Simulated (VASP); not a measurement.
# FeSi2 (Linzhiite) (P4/mmm) in VASP: notebook

The runs below take FeSi2 (Linzhiite) through phonons, elastic constants, with PBE.

Program: VASP 6.6.1. These are calculated values, not measurements. Logs are shortened: lines on timing, memory, paths and dates and some standing lists are left out, and cuts for length are marked.

### Step 1. The structure

Symmetry: P4/mmm, No. 123, tetragonal system. The conventional cell has a = 2.684 Å, b = 2.684 Å, c = 5.128 Å, α = 90.00°, β = 90.00°, γ = 90.00°. Fe (site symmetry 4/mmm) has 8 Si at 2.35 Å and 4 Fe at 2.68 Å as nearest neighbours. Around Si (site symmetry 4mm) lie 4 Fe at 2.35 Å and 5 Si at 2.36 to 2.68 Å.

### Step 2. Phonons, PBE, collinear spin, ferromagnetic start

The input, POSCAR:

```
FeSi2
1.0
    2.6840000000      0.0000000000      0.0000000000
    0.0000000000      2.6840000000      0.0000000000
    0.0000000000      0.0000000000      5.1280000000
Fe Si
1 2
Direct
    0.0000000000      0.0000000000      0.0000000000
    0.5000000000      0.5000000000      0.7300000000
    0.5000000000      0.5000000000      0.2700000000
```

The input, INCAR.step1:

```
ALGO     = Normal         # electronic algorithm
EDIFF    = 1E-8           # SCF threshold, eV
EDIFFG   = -0.002         # ionic threshold
ENCUT    = 600            # plane-wave cutoff, eV
GGA      = PE             # functional
IBRION   = 2              # ionic algorithm
ISIF     = 3              # what is computed and relaxed
ISMEAR   = 0              # smearing method
ISPIN    = 2              # spin polarisation
LASPH    = T              # aspherical terms in the spheres
LCHARG   = F              # write CHGCAR
LMAXMIX  = 4              # l up to which the mixer works
LORBIT   = 11             # projections on sites
LREAL    = F              # projectors in reciprocal space
LWAVE    = F              # write WAVECAR
MAGMOM   = 3 0 0          # initial moments
NELM     = 150            # most SCF steps
NSW      = 40             # ionic steps
PREC     = Accurate       # precision mode
SIGMA    = 0.02           # smearing width, eV
```

The input, INCAR.step2:

```
ALGO     = Normal         # electronic algorithm
EDIFF    = 1E-8           # SCF threshold, eV
ENCUT    = 600            # plane-wave cutoff, eV
GGA      = PE             # functional
IBRION   = 6              # ionic algorithm
ISIF     = 2              # what is computed and relaxed
ISMEAR   = 0              # smearing method
ISPIN    = 2              # spin polarisation
LASPH    = T              # aspherical terms in the spheres
LCHARG   = F              # write CHGCAR
LMAXMIX  = 4              # l up to which the mixer works
LORBIT   = 11             # projections on sites
LREAL    = F              # projectors in reciprocal space
LWAVE    = F              # write WAVECAR
MAGMOM   = 3 0 0          # initial moments
NELM     = 150            # most SCF steps
NFREE    = 2            
NSW      = 1              # ionic steps
POTIM    = 0.015          # step
PREC     = Accurate       # precision mode
SIGMA    = 0.02           # smearing width, eV
```

The input, KPOINTS:

```
k-points
0
Gamma
  7 7 4
```

Potentials or basis: VASP PAW PBE potentials, release 64 (Fe, Si).

On the command line:

```sh
cat potpaw_PBE.64/Fe/POTCAR potpaw_PBE.64/Si/POTCAR > POTCAR
cp INCAR.step1 INCAR
mpirun -np 1 vasp_std > vasp.out
cp CONTCAR POSCAR
cp INCAR.step2 INCAR
mpirun -np 1 vasp_std > vasp.out
```

OUTCAR:

```text
EDIFF = 1E-8
   ENCUT = 600
   GGA = PE
   IBRION = 6
   ISIF = 2
   ISMEAR = 0
   ISPIN = 2
   LASPH = T
   LORBIT = 11
   LREAL = F
   NELM = 150
   NFREE = 2
   NSW = 1
   POTIM = 0.015
   PREC = Accurate

 ion  position               nearest neighbor table
   1  0.000  0.000  0.000-   2 2.37   3 2.37   2 2.37   3 2.37   2 2.37   3 2.37   2 2.37   3 2.37

   2  0.500  0.500  0.728-   3 2.34   1 2.37   1 2.37   1 2.37   1 2.37   3 2.79
   3  0.500  0.500  0.272-   2 2.34   1 2.37   1 2.37   1 2.37   1 2.37   2 2.79

  LATTYP: Found a simple tetragonal cell.
 ALAT       =     2.7098245979
 C/A-ratio  =     1.8924119337

  Lattice vectors:

 A1 = (   2.7098245979,   0.0000000000,   0.0000000000)
 A2 = (   0.0000000000,   2.7098245979,   0.0000000000)
 A3 = (   0.0000000000,   0.0000000000,   5.1281044073)

Analysis of symmetry for initial positions (statically):
=====================================================================
 Subroutine PRICEL returns:
 Original cell was already a primitive cell.

 Routine SETGRP: Setting up the symmetry group for a
 simple tetragonal supercell.

 Subroutine GETGRP returns: Found 16 space group operations
 (whereof 16 operations were pure point group operations)
 out of a pool of 16 trial point group operations.

The static configuration has the point symmetry D_4h.

Analysis of symmetry for dynamics (positions and initial velocities):
=====================================================================
 Subroutine PRICEL returns:
 Original cell was already a primitive cell.

 Routine SETGRP: Setting up the symmetry group for a
 simple tetragonal supercell.

 Subroutine GETGRP returns: Found 16 space group operations
 (whereof 16 operations were pure point group operations)
 out of a pool of 16 trial point group operations.

The dynamic configuration has the point symmetry D_4h.

Analysis of structural, dynamic, and magnetic symmetry:
=====================================================================
 Subroutine PRICEL returns:
 Original cell was already a primitive cell.

 Routine SETGRP: Setting up the symmetry group for a
 simple tetragonal supercell.

 Subroutine GETGRP returns: Found 16 space group operations
 (whereof 16 operations were pure point group operations)
 out of a pool of 16 trial point group operations.

The overall configuration has the point symmetry D_4h.
[... 465 lines left out ...]

 spin component 1

 k-point     1 :       0.0000    0.0000    0.0000
  band No.  band energies     occupation
      1      -4.0344      1.00000
      2       0.7390      1.00000
      3       1.9199      1.00000
      4       6.2292      1.00000
      5       8.1140      1.00000
      6       8.2733      1.00000
      7       8.2733      1.00000
      8       9.0889      1.00000
      9      14.1409      0.00000
     10      14.1409      0.00000
     11      16.4139      0.00000
     12      16.7661      0.00000
     13      17.6187      0.00000
     14      17.9582      0.00000
[... 379 lines left out ...]
      3       3.6027      1.00000
      4       4.0626      1.00000
      5       6.6910      1.00000
      6       7.2775      1.00000
      7       7.7836      1.00000
      8       8.6388      1.00000
      9      10.1798      0.00000
     10      12.2552      0.00000
     11      13.4891      0.00000
     12      15.8421      0.00000
     13      17.5951      0.00000
     14      17.8688      0.00000

 [... further k-points ...]

 spin component 2

 k-point     1 :       0.0000    0.0000    0.0000
  band No.  band energies     occupation
      1      -4.0417      1.00000
      2       0.7197      1.00000
      3       1.9375      1.00000
      4       6.5250      1.00000
      5       8.3036      1.00000
      6       8.3834      1.00000
      7       8.3834      1.00000
      8       9.1935      1.00000
      9      14.1299      0.00000
     10      14.1299      0.00000
     11      16.4029      0.00000
     12      16.8279      0.00000
     13      17.6586      0.00000
     14      17.9379      0.00000
[... 421 lines left out ...]
  FREE ENERGIE OF THE ION-ELECTRON SYSTEM (eV)
  ---------------------------------------------------
  free  energy   TOTEN  =       -20.2467281014 eV

  energy  without entropy=      -20.2465355930  energy(sigma->0) =      -20.24663185

 INTERNAL STRAIN TENSORS FROM DISPLACED ATOMS
 ============================================

 INTERNAL STRAIN TENSOR FOR ION    1 for displacements in x,y,z  (eV/Angst):
          X           Y           Z          XY          YZ          ZX
  --------------------------------------------------------------------------------
  x     0.00000     0.00000     0.00000     0.00000     0.00000     0.00000
  y     0.00000     0.00000     0.00000     0.00000     0.00000     0.00000
  z     0.00000     0.00000     0.00000     0.00000     0.00000     0.00000

 INTERNAL STRAIN TENSOR FOR ION    3 for displacements in x,y,z  (eV/Angst):
          X           Y           Z          XY          YZ          ZX
  --------------------------------------------------------------------------------
  x     0.00000     0.00000     0.00000     0.00000     0.00000    -4.83257
  y    -0.00000     0.00000     0.00000     0.00000    -4.83257     0.00000
  z    -8.05405    -8.05405     2.63207     0.00000     0.00000     0.00000

 Eigenvectors and eigenvalues of the dynamical matrix
 ----------------------------------------------------

   1 f  =   15.863403 THz    99.672703 2PiTHz  529.146182 cm-1    65.605736 meV
             X         Y         Z           dx          dy          dz
      0.000000  0.000000  0.000000     0.000000    0.000000    0.000000
      1.354912  1.354912  3.733677     0.000000   -0.000000   -0.707107
      1.354912  1.354912  1.394428    -0.000000   -0.000000    0.707107
[... 43 lines left out ...]
   9 f/i=    0.003664 THz     0.023024 2PiTHz    0.122228 cm-1     0.015154 meV
             X         Y         Z           dx          dy          dz
      0.000000  0.000000  0.000000     0.677016   -0.199436    0.000000
      1.354912  1.354912  3.733677     0.480521   -0.141552    0.000000
      1.354912  1.354912  1.394428     0.480521   -0.141552    0.000000

 ELASTIC MODULI CONTR FROM IONIC RELAXATION (kBar)
 Direction    XX          YY          ZZ          XY          YZ          ZX
 --------------------------------------------------------------------------------
 XX        -190.8816   -190.8816     62.3803      0.0000      0.0000      0.0000
 YY        -190.8816   -190.8816     62.3803      0.0000      0.0000      0.0000
 ZZ          62.3803     62.3803    -20.3860      0.0000     -0.0000     -0.0000
 XY           0.0000      0.0000      0.0000      0.0000      0.0000      0.0000
 YZ           0.0000      0.0000     -0.0000      0.0000   -387.7858      0.0000
 ZX           0.0000      0.0000     -0.0000      0.0000      0.0000   -387.7859
 --------------------------------------------------------------------------------

 total charge

# of ion       s       p       d       tot
------------------------------------------
    1        0.449   0.665   6.658   7.772
    2        0.733   0.887   0.000   1.620
    3        0.733   0.887   0.000   1.620
--------------------------------------------------
tot          1.915   2.438   6.658  11.011

 magnetization (x)

# of ion       s       p       d       tot
------------------------------------------
    1       -0.001  -0.004   0.199   0.194
    2       -0.001  -0.004   0.000  -0.005
    3       -0.001  -0.004   0.000  -0.005
--------------------------------------------------
tot         -0.004  -0.012   0.199   0.184
```

OUTCAR.step1:

```text
EDIFF = 1E-8
   EDIFFG = -0.002
   ENCUT = 600
   GGA = PE
   IBRION = 2
   ISIF = 3
   ISMEAR = 0
   ISPIN = 2
   LASPH = T
[... 2113 lines left out ...]

# of ion       s       p       d       tot
------------------------------------------
    1        0.451   0.670   6.664   7.786
    2        0.733   0.886   0.000   1.618
    3        0.733   0.886   0.000   1.618
--------------------------------------------------
tot          1.917   2.442   6.664  11.023

 magnetization (x)

# of ion       s       p       d       tot
------------------------------------------
    1       -0.001  -0.005   0.228   0.222
    2       -0.002  -0.004   0.000  -0.005
    3       -0.002  -0.004   0.000  -0.005
--------------------------------------------------
tot         -0.004  -0.012   0.228   0.212
```

OSZICAR.step1:

```text
N       E                     dE             d eps       ncg     rms          rms(c)
DAV:   1     0.691946905002E+02    0.69195E+02   -0.77703E+03  1696   0.126E+03
DAV:   2    -0.165603522766E+02   -0.85755E+02   -0.76807E+02  1710   0.232E+02
[... 101 lines left out ...]
DAV:   2    -0.202484817670E+02    0.62222E-06   -0.69442E-06  2196   0.553E-02    0.810E-03
DAV:   3    -0.202484808975E+02    0.86950E-06   -0.30088E-06  2192   0.465E-02    0.567E-03
DAV:   4    -0.202484805453E+02    0.35225E-06   -0.59168E-07  2230   0.153E-02    0.130E-03
DAV:   5    -0.202484805145E+02    0.30835E-07   -0.39044E-08  2014   0.251E-03    0.640E-04
DAV:   6    -0.202484805025E+02    0.11921E-07   -0.32462E-09   894   0.610E-04    0.290E-04
DAV:   7    -0.202484804950E+02    0.75129E-08   -0.14688E-09   858   0.385E-04
  10 F= -.20248480E+02 E0= -.20248360E+02  d E =-.485319E-06  mag=     0.2034
```

It took 10 min on 1 thread of AMD EPYC 7R43 (Zen 3), shared host; peak memory 0.24 GiB.

What came out:

```
Relaxed volume                                          : 12.55 Å³/atom
Relaxed cell                                            : a = 2.710 Å, b = 2.710 Å, c = 5.128 Å, α = 90.00°, β = 90.00°, γ = 90.00°
Space group after relaxing (to 0.05 Å)                  : P4/mmm (No. 123)
Net moment                                              : 0.17 μB per cell
Site moments                                            : Fe +0.19; Si -0.01 μB
Valence electrons inside the program's atomic spheres   : Fe 7.77; Si 1.62
Highest phonon frequency at Γ, LO-TO splitting left out : 529 cm⁻¹
```

Step by step:
```csv
step,energy change (eV),largest force (eV/Å),pressure (GPa),volume (Å³)
1,0.0000,0.4462,4.00,36.94
2,0.0046,0.4469,-4.74,38.61
3,-0.0153,0.0166,-0.32,37.70
4,-0.0155,0.0372,0.21,37.61
5,-0.0156,0.0196,0.04,37.64
6,-0.0156,0.0188,0.03,37.64
7,-0.0156,0.0023,0.02,37.65
8,-0.0156,0.0020,0.02,37.65
9,-0.0156,0.0025,0.01,37.65
10,-0.0156,0.0008,0.01,37.66
```

Final structure:
```xyz
3
Lattice="2.7098 0.0000 0.0000 0.0000 2.7098 0.0000 0.0000 0.0000 5.1281" Properties=species:S:1:pos:R:3 pbc="T T T"
Fe    2.7098    0.0000    0.0000
Si    1.3549    1.3549    3.7337
Si    1.3549    1.3549    1.3944
```

Phonon frequencies in cm⁻¹ (negative: imaginary):
```tsv
q point	frequencies
(0.000, 0.000, 0.000)	0 0 0 223 223 283 283 354 529
```

### Step 3. Elastic constants, PBE, collinear spin, ferromagnetic start

POSCAR is that of step 2.

The input, INCAR.step1:

```
PREC = Accurate ; ENCUT = 600
EDIFF = 1E-8 ; ISMEAR = 0
SIGMA = 0.02 ; LREAL = False
LASPH = True ; NELM = 150
ALGO = Normal ; ISIF = 3
LWAVE = False ; LCHARG = False
ISPIN = 2 ; MAGMOM = 3 0 0
LORBIT = 11 ; LMAXMIX = 4
GGA = PE ; IBRION = 2
NSW = 40 ; EDIFFG = -0.002
```

The input, INCAR.step2:

```
PREC = Accurate ; ENCUT = 600
EDIFF = 1E-8 ; ISMEAR = 0
SIGMA = 0.02 ; LREAL = False
LASPH = True ; NELM = 150
ALGO = Normal ; ISIF = 3
LWAVE = False ; LCHARG = False
ISPIN = 2 ; MAGMOM = 3 0 0
LORBIT = 11 ; LMAXMIX = 4
GGA = PE ; IBRION = 6
NFREE = 2 ; POTIM = 0.015
NSW = 1
```

The input, KPOINTS:

```
regular mesh
0
Gamma
  5 5 3
```

Potentials or basis: VASP PAW PBE potentials, release 64 (Fe, Si).

On the command line:

```sh
cat potpaw_PBE.64/Fe/POTCAR potpaw_PBE.64/Si/POTCAR > POTCAR
cp INCAR.step1 INCAR
mpirun -np 1 vasp_std > vasp.out
cp CONTCAR POSCAR
cp INCAR.step2 INCAR
mpirun -np 1 vasp_std > vasp.out
```

Wall time 11 min (1 thread of AMD EPYC 7R43 (Zen 3), shared host); peak memory 0.18 GiB.

It converged, with:

| Quantity | Value |
| --- | --- |
| Relaxed volume | 12.51 Å³/atom |
| Relaxed cell | a = 2.697 Å, b = 2.697 Å, c = 5.159 Å, α = 90.00°, β = 90.00°, γ = 90.00° |
| Space group after relaxing (to 0.05 Å) | P4/mmm (No. 123) |
| Net moment | 0.11 μB per cell |
| Site moments | Fe +0.12; Si -0.00 μB |
| Valence electrons inside the program's atomic spheres | Fe 7.78; Si 1.62 |
| Voigt bulk modulus | 187 GPa |
| Highest phonon frequency at Γ, LO-TO splitting left out | 543 cm⁻¹ |

The path:
| step | energy change (eV) | largest force (eV/Å) | pressure (GPa) | volume (Å³) |
| --- | --- | --- | --- | --- |
| 1 | 0.0000 | 0.4582 | 3.66 | 36.94 |
| 2 | 0.0058 | 0.3932 | -4.69 | 38.47 |
| 3 | -0.0120 | 0.0578 | -0.30 | 37.61 |
| 4 | -0.0120 | 0.0653 | -0.22 | 37.60 |
| 5 | -0.0122 | 0.0098 | 0.14 | 37.51 |
| 6 | -0.0122 | 0.0041 | 0.07 | 37.53 |
| 7 | -0.0122 | 0.0053 | -0.05 | 37.55 |
| 8 | -0.0122 | 0.0019 | -0.01 | 37.54 |

Final structure:
```cif
data_structure
_symmetry_space_group_name_H-M 'P 1'
_symmetry_Int_Tables_number 1
_cell_length_a 2.6975
_cell_length_b 2.6975
_cell_length_c 5.1591
_cell_angle_alpha 90.000
_cell_angle_beta 90.000
_cell_angle_gamma 90.000
_cell_volume 37.54
loop_
_atom_site_label
_atom_site_type_symbol
_atom_site_fract_x
_atom_site_fract_y
_atom_site_fract_z
_atom_site_occupancy
Fe1 Fe 0.00000 0.00000 0.00000 1
Si1 Si 0.50000 0.50000 0.72762 1
Si2 Si 0.50000 0.50000 0.27238 1
```

Phonon frequencies in cm⁻¹ (negative: imaginary):
| q point | frequencies |
| --- | --- |
| (0.000, 0.000, 0.000) | 0 0 0 221 221 270 270 354 543 |

Elastic tensor in Voigt notation (GPa, in the Cartesian axes of the cell as first typed):
```
327  94  95   0   0   0
 94 327  95   0   0   0
 95  95 459   0   0   0
  0   0   0 120   0   0
  0   0   0   0 120   0
  0   0   0   0   0 114
```

Clamped-ion elastic tensor (GPa):
```
344 110  89   0   0   0
110 344  89   0   0   0
 89  89 461   0   0   0
  0   0   0 156   0   0
  0   0   0   0 156   0
  0   0   0   0   0 114
```

Caveat: the k mesh is coarse (spacing up to 0.47 Å⁻¹), so the values aren't converged.

### Step 4. The reference run

An earlier run on the cell as given: functional PBEsol; potentials or basis VASP PAW PBE potentials, release 64 (Fe, Si); cutoff 520 eV; k mesh 10 × 10 × 5; occupations fermi-dirac, width 0.05 eV; collinear spin, ferromagnetic start; starting moments [3.0, 0.0, 0.0] μB.

* Pressure: -1.2 GPa
* Largest force: 0.272 eV/Å
* Band gap on the k mesh: none (metal or under the smearing width)
* Net moment: 0.00 μB per cell
* Valence electrons inside the program's atomic spheres: Fe 7.88; Si 1.63
